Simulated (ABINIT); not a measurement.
Crystal: SiS2.

```
CELL_PARAMETERS angstrom
-2.77961 2.77961 4.33698
2.77961 -2.77961 4.33698
2.77961 2.77961 -4.33698
ATOMIC_POSITIONS crystal
S 0.65799 0.62500 0.53299
S 0.37500 0.90799 0.03299
S 0.87500 0.34201 0.96701
S 0.09201 0.12500 0.46701
Si 0.00000 0.00000 0.00000
Si 0.75000 0.25000 0.50000
```

The cell comes from a database or a generator and needn't be the stable form of this composition.

```yaml
Program: ABINIT 10.8.3 (patched build)
Task: single point
Functional: PBE
Potentials_or_basis: JTH PAW PBE v2.0
Cutoff: 544 eV
k_mesh: 7 × 7 × 7
Occupations: fermi-dirac, width 0.05 eV
Spin: no spin polarisation
```

On this cell: pressure 1.9 GPa; largest force 0.204 eV/Å; band gap on the k mesh 3.24 eV, indirect (least direct gap 3.34 eV).

The same run follows on a disturbed copy (atoms moved at random, drawn with an rms of 0.05 Å):

```
S Si
1.0
    -2.77961    2.77961    4.33698
     2.77961   -2.77961    4.33698
     2.77961    2.77961   -4.33698
S Si
4 2
Direct
  0.65779 0.62288 0.53170
  0.36584 0.90705 0.03874
  0.87224 0.34217 0.96869
  0.07892 0.12010 0.45324
  0.00486 0.99787 0.00203
  0.74114 0.25111 0.49083
```

Question: What changes?

Answer: The energy moves by +20.4 meV/atom; pressure 3.3 GPa; largest force 1.542 eV/Å; band gap on the k mesh 3.25 eV, indirect (least direct gap 3.38 eV).

Forces in eV/Å, atoms in the order of the input:
```
S    0.328 -0.563  0.256
S   -1.162  0.635  0.581
S   -0.371 -0.191  0.177
S    0.319  0.687 -0.312
Si   0.623 -1.385 -0.271
Si   0.263  0.817 -0.431
```

Stress tensor (GPa, compression positive):
```
 3.55 -1.20 -0.67
-1.20  3.82  1.10
-0.67  1.10  2.60
```

Caveats: an odd mesh through Γ misses points on the zone boundary, where band edges often lie.

Of two timed runs behind this (PBE single point; inputs of 6 atoms), the shorter needed 4.4 min of wall time and the longer 18 min, on one thread of Intel Xeon Platinum 8488C (Sapphire Rapids). Launch command: `abinit run.abi > log 2>&1`. The hosts were shared with other jobs.
